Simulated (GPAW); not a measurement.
# TaF3 (Pm-3m) in GPAW: convergence with plane-wave cutoff (eV)

Aim: find how far plane-wave cutoff (eV) must go before the results for TaF3 settle, at r2SCAN. This setting moves, with any that are tied to it; all else stays.

All numbers are computed with GPAW 26.7.0; they aren't measurements. Logs are shortened: lines on timing, memory, paths and dates and some standing lists are left out, and cuts for length are marked. The log counts tension as positive stress, the text compression.

## (1) Starting point

Symmetry: Pm-3m, No. 221, cubic system. The conventional cell has a = 3.901 Å, b = 3.901 Å, c = 3.901 Å, α = 90.00°, β = 90.00°, γ = 90.00°. Ta (site symmetry m-3m) is surrounded by 6 F at 1.95 Å. F (site symmetry 4/mmm) is surrounded by 2 Ta at 1.95 Å.

## (2) With plane-wave cutoff (eV) 300

run.py reads:

```python
from ase.dft.bandgap import bandgap
from ase.io import read, write
from ase.units import GPa
from gpaw import GPAW, PW

atoms = read('TaF3.xyz')

calc = GPAW(mode=PW(300),
            xc='MGGA_X_R2SCAN+MGGA_C_R2SCAN',
            kpts={'size': (5, 5, 5), 'gamma': True},
            occupations={'name': 'fermi-dirac', 'width': 0.05},
            nbands=31,
            convergence={'density': 1e-05, 'energy': 1e-05},
            maxiter=100,
            txt='gpaw.txt')
atoms.calc = calc
energy = atoms.get_potential_energy()
forces = atoms.get_forces()
stress = atoms.get_stress()
calc.write('gs.gpw')
write('result.traj', atoms)
print(f'Energy: {energy:.6f} eV')
print('Forces (eV/A):')
print(forces.round(4))
print('Stress (GPa):', (stress / GPa).round(3))
print('Fermi level:', round(calc.get_fermi_level(), 4), 'eV')
print(f'Gap: {bandgap(calc)[0]:.4f} eV, direct: {bandgap(calc, direct=True)[0]:.4f} eV')
```

TaF3.xyz reads:

```xyz
4
Lattice="3.9012000000 0.0000000000 0.0000000000 0.0000000000 3.9012000000 0.0000000000 0.0000000000 0.0000000000 3.9012000000" Properties=species:S:1:pos:R:3 pbc="T T T"
Ta     0.0000000000      0.0000000000      0.0000000000
F      0.0000000000      0.0000000000      1.9506000000
F      0.0000000000      1.9506000000      0.0000000000
F      1.9506000000      0.0000000000      0.0000000000
```

Potentials or basis: GPAW PAW data sets (gpaw-data 1.2.1), pw.

On the command line:

```console
OMP_NUM_THREADS=1 python run.py
```

It took 14 s on 1 thread of Arm Neoverse V1, shared host; peak memory 0.26 GiB.

Results:

```yaml
Free_energy: -19.9143 eV
Pressure: -187.9 GPa
Band_gap_on_the_k_mesh: none (metal or under the smearing width)
```

## (3) With plane-wave cutoff (eV) 350

Changes to run.py since step 2:

```diff
@@ -7,3 +7,3 @@
 
-calc = GPAW(mode=PW(300),
+calc = GPAW(mode=PW(350),
             xc='MGGA_X_R2SCAN+MGGA_C_R2SCAN',
```

TaF3.xyz is that of step 2.

Potentials or basis: GPAW PAW data sets (gpaw-data 1.2.1), pw.

On the command line:

```console
OMP_NUM_THREADS=1 python run.py
```

Run time: 24 s. Hardware: 1 thread of Arm Neoverse V1, shared host; peak memory 0.26 GiB.

What came out:

```yaml
Free_energy: -33.1462 eV
Pressure: -84.2 GPa
Band_gap_on_the_k_mesh: none (metal or under the smearing width)
```

## (4) With plane-wave cutoff (eV) 400

Changes to run.py since step 3:

```diff
@@ -7,3 +7,3 @@
 
-calc = GPAW(mode=PW(350),
+calc = GPAW(mode=PW(400),
             xc='MGGA_X_R2SCAN+MGGA_C_R2SCAN',
```

TaF3.xyz is that of step 3.

On the command line:

```console
OMP_NUM_THREADS=1 python run.py
```

Wall time 24 s (1 thread of Arm Neoverse V1, shared host); peak memory 0.26 GiB.

What came out:

* Free energy: -38.8147 eV
* Pressure: -25.8 GPa
* Band gap on the k mesh: none (metal or under the smearing width)

## (5) With plane-wave cutoff (eV) 500

Changes to run.py since step 4:

```diff
@@ -7,3 +7,3 @@
 
-calc = GPAW(mode=PW(400),
+calc = GPAW(mode=PW(500),
             xc='MGGA_X_R2SCAN+MGGA_C_R2SCAN',
```

TaF3.xyz is that of step 4.

On the command line:

```console
OMP_NUM_THREADS=1 python run.py
```

It took 35 s on 1 thread of Arm Neoverse V1, shared host; peak memory 0.27 GiB.

What came out:

```yaml
Free_energy: -41.6447 eV
Pressure: 16.8 GPa
Band_gap_on_the_k_mesh: none (metal or under the smearing width)
```

## (6) With plane-wave cutoff (eV) 600

Changes to run.py since step 5:

```diff
@@ -7,3 +7,3 @@
 
-calc = GPAW(mode=PW(500),
+calc = GPAW(mode=PW(600),
             xc='MGGA_X_R2SCAN+MGGA_C_R2SCAN',
```

TaF3.xyz is that of step 5.

Potentials or basis: GPAW PAW data sets (gpaw-data 1.2.1), pw.

On the command line:

```console
OMP_NUM_THREADS=1 python run.py
```

Run time: 43 s. Hardware: 1 thread of Arm Neoverse V1, shared host; peak memory 0.28 GiB.

Results (log left out):

```yaml
Free_energy: -41.8162 eV
Pressure: 22.5 GPa
Band_gap_on_the_k_mesh: none (metal or under the smearing width)
```

## (7) With plane-wave cutoff (eV) 700

Changes to run.py since step 6:

```diff
@@ -7,3 +7,3 @@
 
-calc = GPAW(mode=PW(600),
+calc = GPAW(mode=PW(700),
             xc='MGGA_X_R2SCAN+MGGA_C_R2SCAN',
```

TaF3.xyz is that of step 6.

On the command line:

```console
OMP_NUM_THREADS=1 python run.py
```

It took 44 s on 1 thread of Arm Neoverse V1, shared host; peak memory 0.29 GiB.

The run converged. Its results:

```
Free energy            : -41.8681 eV
Pressure               : 21.6 GPa
Band gap on the k mesh : none (metal or under the smearing width)
```

## (8) With plane-wave cutoff (eV) 800

Changes to run.py since step 7:

```diff
@@ -7,3 +7,3 @@
 
-calc = GPAW(mode=PW(700),
+calc = GPAW(mode=PW(800),
             xc='MGGA_X_R2SCAN+MGGA_C_R2SCAN',
```

TaF3.xyz is that of step 7.

On the command line:

```console
OMP_NUM_THREADS=1 python run.py
```

Run time: 63 s. Hardware: 1 thread of Arm Neoverse V1, shared host; peak memory 0.31 GiB.

It converged, with:

| Property | Result |
| --- | --- |
| Free energy | -41.9884 eV |
| Pressure | 20.8 GPa |
| Band gap on the k mesh | none (metal or under the smearing width) |

## (9) With plane-wave cutoff (eV) 1000

Changes to run.py since step 8:

```diff
@@ -7,3 +7,3 @@
 
-calc = GPAW(mode=PW(800),
+calc = GPAW(mode=PW(1000),
             xc='MGGA_X_R2SCAN+MGGA_C_R2SCAN',
```

TaF3.xyz is that of step 8.

Potentials or basis: GPAW PAW data sets (gpaw-data 1.2.1), pw.

On the command line:

```console
OMP_NUM_THREADS=1 python run.py
```

Run time: 83 s. Hardware: 1 thread of Arm Neoverse V1, shared host; peak memory 0.33 GiB.

The run converged. Its results:

- Free energy: -42.2072 eV
- Pressure: 21.4 GPa
- Band gap on the k mesh: none (metal or under the smearing width)

## (10) With plane-wave cutoff (eV) 1200

Changes to run.py since step 9:

```diff
@@ -7,3 +7,3 @@
 
-calc = GPAW(mode=PW(1000),
+calc = GPAW(mode=PW(1200),
             xc='MGGA_X_R2SCAN+MGGA_C_R2SCAN',
```

TaF3.xyz is that of step 9.

Potentials or basis: GPAW PAW data sets (gpaw-data 1.2.1), pw.

On the command line:

```console
OMP_NUM_THREADS=1 python run.py
```

gpaw.txt:

```text
__  _  _
 | _ |_)|_||  |
 |__||  | ||/\| - 26.7.0

Input parameters:
  mode=PW(ecut=1200.0),
  convergence={'density': 1e-05, 'energy': 1e-05},
  kpts=MonkhorstPack(size=(5, 5, 5), gamma=True),
  maxiter=100,
  nbands=31,
  occupations=Occupations(name='fermi-dirac', width=0.05),
  xc=XC(name='MGGA_X_R2SCAN+MGGA_C_R2SCAN')

Diagonalizing LCAO Hamiltonian
Converting LCAO to pw mode
   .---------.
  /|         |
 * |         |
 | |         |
 | |         |
 F .---------.
 |F         /
 Ta---F----*

Atoms  # Å, Bohr magnetons
|   | symbol |        x |        y |        z |    initial magnetic moments |
|---|--------|----------|----------|----------|-----------------------------|
| 0 |     Ta | 0.000000 | 0.000000 | 0.000000 | ( 0.0000,  0.0000,  0.0000) |
| 1 |      F | 0.000000 | 0.000000 | 1.950600 | ( 0.0000,  0.0000,  0.0000) |
| 2 |      F | 0.000000 | 1.950600 | 0.000000 | ( 0.0000,  0.0000,  0.0000) |
| 3 |      F | 1.950600 | 0.000000 | 0.000000 | ( 0.0000,  0.0000,  0.0000) |

Unit cell  # Å
| periodic |        x |        y |        z |  lengths |    angles |
|----------|----------|----------|----------|----------|-----------|
|      yes | 3.901200 | 0.000000 | 0.000000 | 3.901200 | 90.000000 |
|      yes | 0.000000 | 3.901200 | 0.000000 | 3.901200 | 90.000000 |
|      yes | 0.000000 | 0.000000 | 3.901200 | 3.901200 | 90.000000 |

Number of symmetries: 48
Symmetry operations  # r_c * U_cc + t_c -> r_c
|    | kind |            matrix            |
|----|------|------------------------------|
|  0 |  E   |  1, 0, 0,  0, 1, 0,  0, 0, 1 |
|  1 |  σ   |  1, 0, 0,  0, 1, 0,  0, 0,-1 |
|  2 |  σ   |  1, 0, 0,  0, 0, 1,  0, 1, 0 |
|  3 |  C4  |  1, 0, 0,  0, 0, 1,  0,-1, 0 |
|  4 |  C4  |  1, 0, 0,  0, 0,-1,  0, 1, 0 |
|  5 |  σ   |  1, 0, 0,  0, 0,-1,  0,-1, 0 |
|  6 |  σ   |  1, 0, 0,  0,-1, 0,  0, 0, 1 |
|  7 |  C2  |  1, 0, 0,  0,-1, 0,  0, 0,-1 |
|  8 |  σ   |  0, 1, 0,  1, 0, 0,  0, 0, 1 |
|  9 |  C2  |  0, 1, 0,  1, 0, 0,  0, 0,-1 |
| 10 |  C3  |  0, 1, 0,  0, 0, 1,  1, 0, 0 |
| 11 |  S6  |  0, 1, 0,  0, 0, 1, -1, 0, 0 |
| 12 |  S6  |  0, 1, 0,  0, 0,-1,  1, 0, 0 |
| 13 |  C3  |  0, 1, 0,  0, 0,-1, -1, 0, 0 |
| 14 |  C4  |  0, 1, 0, -1, 0, 0,  0, 0, 1 |
[... 137 lines left out ...]
  Pratt-step length: 0.05
  Maximum mixing coefficient: 0.75
  Old densities: 10
  SVD Regularization: 0.005
  Good broyden scale: 1.0
  Trust region scale: 1.0
  Backstep threshold: 4.0
  History deletion threshold: 6.0
  Fourier metric: weight=20.0, sigma=0.015

occupation numbers:
  Fermi-Dirac:
    width: 0.0500  # eV

poisson solver:
  ecut: 9600.0  # eV

xc functional:
  name: MGGA_X_R2SCAN+MGGA_C_R2SCAN with 2 nearest neighbor stencil

convergence criteria:
[... 6 lines left out ...]
|iter     | |      energy | eigst |  dens |
|---------|-|-------------|-------|-------|
|iter:   1| |  -56.446835 | +0.16 |       |
|iter:   2| |  -43.136667 | -1.17 | -1.13 |
|iter:   3| |  -44.752546 | +0.09 | -1.14 |
|iter:   4| |  -42.251520 | -0.51 | -1.02 |
|iter:   5| |  -42.259312 | -1.86 | -1.70 |
|iter:   6| |  -42.279487 | -2.93 | -1.93 |
|iter:   7| |  -42.279209 | -3.86 | -2.69 |
|iter:   8| |  -42.279331c| -5.64 | -3.43 |
|iter:   9| |  -42.279335c| -6.80 | -4.10 |
|iter:  10| |  -42.279337c| -7.56c| -4.87 |
|iter:  11| |  -42.279338c| -8.29c| -5.50c|

Converged in 11 steps
Energy contributions relative to reference atoms: (reference = -432314.683757)

Energy contributions:
  Kinetic:          75.118454
  Coulomb:         -68.473589
  Zero:             -0.506419
  External:          0.000000
  Xc:              -48.405972
  Entropy:          -0.023625
  Spinorbit:         0.000000
  ----------------------------
  Free energy:     -42.291151
  Extrapolated:    -42.279338

dipole moment: (-37.071809, -37.071809, -37.071809)  # |e|*Ang

Fermi level: 7.412
Eigenvalues  # (at kpt = [0.000, 0.000, 0.000])
| band index |      eig [eV] | occ [0-2] |
|------------|---------------|-----------|
|          0 |       -64.539 |     2.000 |
|        ... |               |           |
|         12 |        -2.436 |     2.000 |
|         13 |        -2.368 |     2.000 |
|         14 |        -2.368 |     2.000 |
|         15 |        -2.368 |     2.000 |
|         16 |         6.259 |     2.000 |
|         17 |         6.259 |     2.000 |
[... 8 lines left out ...]
|         26 |        17.202 |     0.000 |
|         27 |        17.202 |     0.000 |
|        ... |               |           |
|         30 |        24.573 |     0.000 |

No gap
No difference between direct/indirect transitions

Forces  # eV/Ang
|       x |       y |       z |
|---------|---------|---------|
| 0.00000 | 0.00000 | 0.00000 |  # Ta   0
| 0.00000 | 0.00000 | 0.00000 |  # F    1
| 0.00000 | 0.00000 | 0.00000 |  # F    2
| 0.00000 | 0.00000 | 0.00000 |  # F    3

Stress tensor  # eV/Ang^3
|         x |         y |         z |
|-----------|-----------|-----------|
| -0.138946 |  0.000000 |  0.000000 |
|  0.000000 | -0.138946 |  0.000000 |
|  0.000000 |  0.000000 | -0.138946 |

# Writing to gs.gpw (mode='')
```

stdout:

```text
Energy: -42.279338 eV
Forces (eV/A):
[[0. 0. 0.]
 [0. 0. 0.]
 [0. 0. 0.]
 [0. 0. 0.]]
Stress (GPa): [-22.262 -22.262 -22.262   0.      0.      0.   ]
Fermi level: 7.4119 eV
Gap: 0.0000 eV, direct: 0.0000 eV
```

It took 74 s on 1 thread of Arm Neoverse V1, shared host; peak memory 0.36 GiB.

What came out:

```yaml
Free_energy: -42.2912 eV
Pressure: 22.3 GPa
Band_gap_on_the_k_mesh: none (metal or under the smearing width)
```

## (11) Summary

```
plane-wave cutoff (eV)  energy less the tightest run, at zero smearing (meV/atom)  pressure (GPa)  SCF cycles  CPU time (s)  peak memory (GiB)
                   300                                                    5594.74         -187.86          11            14               0.26
                   350                                                    2286.53          -84.17          12            24               0.26
                   400                                                     869.33          -25.76          11            24               0.26
                   500                                                     161.61           16.81          11            35               0.27
                   600                                                     118.75           22.53          11            43               0.28
                   700                                                     105.78           21.64          11            44               0.29
                   800                                                      75.70           20.83          11            63               0.31
                  1000                                                      20.98           21.38          11            83               0.33
                  1200                                                       0.00           22.26          11            74               0.36
```

Not settled before the last step: the energy (to 1 meV/atom), the pressure (to 0.1 GPa). The tightest run that finished is the yardstick and may itself not be fully converged.

Caveats: so large a pressure means that the cell lies far from this level's equilibrium, or that cutoff or potentials fall short; the potentials were made for another functional, which shifts forces and pressure.
